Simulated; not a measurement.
## Strain response of LiPb

Method: DFT PBEsol, scalar-relativistic, plane waves, PAW. (420 eV cutoff, 12×12×6 k-mesh, Gaussian smearing of 0.10 eV, no spin polarisation)

The relaxed crystal:

```
CELL_PARAMETERS angstrom
4.96701 0.00000 0.00000
-2.48351 4.30156 0.00000
0.00000 0.00000 6.09588
ATOMIC_POSITIONS crystal
Li 0.33333 0.66667 0.16667
Li 0.00000 0.00000 0.50000
Li 0.66667 0.33333 0.83333
Pb 0.00000 0.00000 0.00000
Pb 0.66667 0.33333 0.33333
Pb 0.33333 0.66667 0.66667
```

Deformation: all cell vectors scaled alike, the atoms relaxed, all within the symmetry that the strain leaves. Energies are extrapolated to zero smearing. On this cell's mesh the reference holds a stress of up to 0.12 GPa.

Spin–orbit coupling is left out, which can shift energies with elements as heavy as these.

```
strain (%)  ΔE (meV/atom) a (Å) b (Å) c (Å)
      -3.0           20.8  4.818  4.818  5.913
      -2.0            8.6  4.868  4.868  5.974
      -1.0            1.9  4.917  4.917  6.035
      +0.0            0.0  4.967  4.967  6.096
      +1.0            2.5  5.017  5.017  6.157
      +2.0            8.9  5.066  5.066  6.218
      +3.0           18.8  5.116  5.116  6.279
```

Question: What stiffness (1/V) d²E/dε² at zero strain does a cubic fit over all points give?

Answer: A cubic fit gives (1/V) d²E/dε² = 325 GPa at zero strain (nine times the bulk modulus at fixed shape).

Time and hardware: 7 of the runs behind this (PBEsol single point; inputs of 6 atoms) took 24 to 32 s of wall time each (median 29 s), on one thread of Arm Neoverse V1. Launch command: `dft run input.yaml --threads 1 --pin off --max-ram 2560MiB --backend cpu --events-out ev --progress --plain --runs-dir out`. The hosts were shared, and the program was a development build.
